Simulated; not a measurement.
input.yaml

```yaml
crystal:
  lattice:
    - [3.2255298418, 0.0, 0.0]
    - [-1.6127649209, 2.7933907837, 0.0]
    - [0.0, 0.0, 25.376346281]
  atoms:
    - { symbol: "N", position: [0.3333333333, 0.6666666667, 0.2955508219] }
    - { symbol: Hf, position: [0.6666666667, 0.3333333333, 0.3463993803] }
    - { symbol: "N", position: [0.0, 0.0, 0.3972479387] }
    - { symbol: Hf, position: [0.3333333333, 0.6666666667, 0.4501893569] }
    - { symbol: Hf, position: [0.6666666667, 0.3333333333, 0.5498106431] }
    - { symbol: "N", position: [0.0, 0.0, 0.6027520613] }
    - { symbol: Hf, position: [0.3333333333, 0.6666666667, 0.6536006197] }
    - { symbol: "N", position: [0.6666666667, 0.3333333333, 0.7044491781] }
basis:
  ecutwfc: 420
kpoints:
  mp_grid: { grid: [12, 12, 1] }
hamiltonian:
  xc: pbe
scf:
  occupations: { method: gaussian, width: 0.1 }
output:
  forces: true
  stress: true
  eigenvalues: true
  write_density: true
  write_potential: true
  elf: true
  volumetric_format: npy
efield:
  axis: 3
  dipole_correction: true
  ramp_width: 0.04
```

Launched with
```bash
dft run input.yaml --threads 1 --pin off --max-ram 2560MiB --backend cpu --events-out ev --progress --plain --runs-dir out
```

The calculation used DFT PBE, scalar-relativistic, plane waves, PAW.

Part of what the program printed, abridged (final results; tables in files aren't shown):

```
SCF 1 converged in 10 iterations: F = -64427.581236 eV  dr2 = 1.49e-8
WARN: The output density's exchange-correlation potential varies sharply where the density is thin. Do not read a vacuum level from v_tot or v_xc, or from such a field of the output density. On a cell that repeats whose density bears no net charge and no dipole along the vacuum's axis use v_es (v_loc + v_h of the components); under efield.dipole_correction with no amplitude use v_es + v_field, which holds any external_charges[].barrier, or the levels of the report's work_function block, which leave it out; under a non-zero efield.amplitude the vacuum is tilted and has no level; on a cell that repeats and bears such a dipole with no correction it is tilted too, and efield.dipole_correction wi ...
SCF converged after 10 iterations
Free energy (F): -64427.581236 eV
Harris-Foulkes:  -64427.581236 eV  (|F-HF|=3.10e-8)
Internal energy: -64427.540064 eV  (E = F + TS)
E sigma→0 (E₀):  -64427.560650 eV
Entropy (-TS):   -0.041171 eV (-5.146 meV/atom)
Fermi energy:    4.290182 eV
Dipole field:    D = 0.000006 V/Å  (p = 0.000008 e·Å, saw-weighted, corrected)
Work function:   Φ+ = 8.1275 eV   Φ− = 8.1276 eV
Levels:          The Fermi level and band energies are counted from a zero that moves with the ramp; work functions are not
--- Per-component energies (eV) ---
  E_band       = -1489.576038
  E_kinetic    = 2199.379349
  E_local      = -232731.320570  (includes V_loc(G=0)·N_el)
  E_nonlocal   = -4792.812828
  E_hartree    = 114790.753105
  E_xc         = -1437.363709
  E_vxc        = -1366.190300  (∫ρ·V_xc dr)
  E_paw        = -28216.382201  (= ΣΔE_a)
  E_vpaw       = 5619.811455  (= ΣTr[D̂ρ^β])
  E_aug_tail   = 0.000363  (compensation charges beyond the density's cutoff)
  E_efield     = 0.000000  (sawtooth field / dipole correction)
  E_vefield    = 0.000000  (∫n·V_field dr)
  E_ewald      = 85760.206427
  E_smearing   = -0.041171  (= −TS)
--- Forces (eV/Å), atoms counted from 1 ---
  atom   1  N      0.00000000     0.00000000     4.57810263
  atom   2  Hf     0.00000000     0.00000000    -6.12582515
  atom   3  N      0.00000000     0.00000000     1.62630007
  atom   4  Hf     0.00000000     0.00000000    -0.28324598
  atom   5  Hf     0.00000000     0.00000000     0.28324987
  atom   6  N      0.00000000     0.00000000    -1.62629827
  atom   7  Hf     0.00000000     0.00000000     6.12581186
  atom   8  N      0.00000000     0.00000000    -4.57809813
--- Stress (GPa, compression-positive) ---
       -0.956694       0.000000       0.000000
        0.000000      -0.956694       0.000000
        0.000000       0.000000      -5.265319
  P = ⅓ Tr σ = -2.3929 GPa (-23.929 kbar)
--- Band table (eV; the first three rows and the last of 19) ---
  k-point 0: bands = ["-57.3466", "-57.3133", "-56.7669", "-56.7668", "-26.3870", "-26.0445", "-25.7927", "-25.7927", "-25.7312", "-25.7312", "-25.5283", "-25.4709", "-25.2187", "-25.2187", "-25.2186", "-25.2186", "-11.0799", "-11.0033", "-7.7727", "-7.7673", "-7.2909", "-7.2798", "-7.2762", "-7.2762", "-7.2752", "-7.2752", "-7.2606", "-7.2393", "-7.2393", "-7.2312", "-7.2296", "-7.2296", "-7.2072", "-7.2054", "-6.7093", "-6.7093", "-6.6975", "-6.6975", "-6.6973", "-6.6973", "-6.6622", "-6.6622", "-6.6621", "-6.6621", "-6.6281", "-6.6281", "-6.5438", "-6.5347", "-2.0561", "-1.5779", "0.2879", "0.2879", "0.3475", "0.3475", "1.4678", "2.6491", "3.6793", "4.1375", "4.1375", "4.1661", "4.1661",  ...
  k-point 1: bands = ["-57.3438", "-57.3116", "-56.7645", "-56.7645", "-26.3719", "-26.0507", "-25.8193", "-25.8036", "-25.7777", "-25.7386", "-25.5160", "-25.4697", "-25.2626", "-25.2614", "-25.2279", "-25.2278", "-11.0114", "-10.9442", "-7.7497", "-7.7461", "-7.2887", "-7.2792", "-7.2763", "-7.2756", "-7.2730", "-7.2721", "-7.2567", "-7.2415", "-7.2402", "-7.2357", "-7.2300", "-7.2252", "-7.2109", "-7.2092", "-6.7074", "-6.7074", "-6.6954", "-6.6952", "-6.6952", "-6.6950", "-6.6651", "-6.6650", "-6.6627", "-6.6626", "-6.6324", "-6.6324", "-6.5420", "-6.5354", "-1.9475", "-1.4702", "0.0990", "0.1414", "0.3021", "0.3661", "1.6892", "2.8040", "3.3005", "3.6800", "4.1145", "4.1588", "4.2774",  ...
  k-point 2: bands = ["-57.3362", "-57.3069", "-56.7582", "-56.7582", "-26.3305", "-26.0859", "-25.9048", "-25.8642", "-25.8327", "-25.7590", "-25.4917", "-25.4677", "-25.3798", "-25.3731", "-25.2529", "-25.2526", "-10.8383", "-10.7950", "-7.6817", "-7.6808", "-7.2838", "-7.2775", "-7.2722", "-7.2705", "-7.2684", "-7.2655", "-7.2534", "-7.2430", "-7.2421", "-7.2394", "-7.2331", "-7.2207", "-7.2201", "-7.2174", "-6.7020", "-6.7019", "-6.6888", "-6.6886", "-6.6882", "-6.6870", "-6.6723", "-6.6722", "-6.6644", "-6.6644", "-6.6434", "-6.6434", "-6.5416", "-6.5392", "-1.6559", "-1.1820", "-0.3446", "-0.2189", "0.3244", "0.3936", "1.9930", "2.7938", "2.8865", "3.3954", "4.0728", "4.1058", "4.1076" ...
  k-point 18: bands = ["-57.2921", "-57.2921", "-56.7276", "-56.7276", "-26.2571", "-26.2277", "-26.2277", "-26.1316", "-25.9712", "-25.9712", "-25.6520", "-25.6478", "-25.6144", "-25.6144", "-25.4145", "-25.4145", "-10.2833", "-10.2736", "-7.2755", "-7.2755", "-7.2702", "-7.2601", "-7.2601", "-7.2544", "-7.2544", "-7.2507", "-7.2406", "-7.2406", "-7.2392", "-7.2392", "-7.2228", "-7.2221", "-7.2221", "-7.1947", "-6.6991", "-6.6991", "-6.6880", "-6.6880", "-6.6838", "-6.6837", "-6.6739", "-6.6739", "-6.6520", "-6.6520", "-6.6249", "-6.6243", "-6.4759", "-6.4759", "-1.0924", "-1.0924", "-0.9654", "-0.9654", "0.0756", "0.1391", "2.3108", "2.3343", "3.2349", "3.5900", "3.5900", "3.6286", "3.6286 ...
```

The calculation finished and met its thresholds.

The run took 16 s on 1 thread of AMD EPYC 9R45 96-Core Processor (Zen 5) (shared host), peak memory 0.64 GiB.

Spin–orbit coupling is left out, which can shift energies with elements as heavy as these.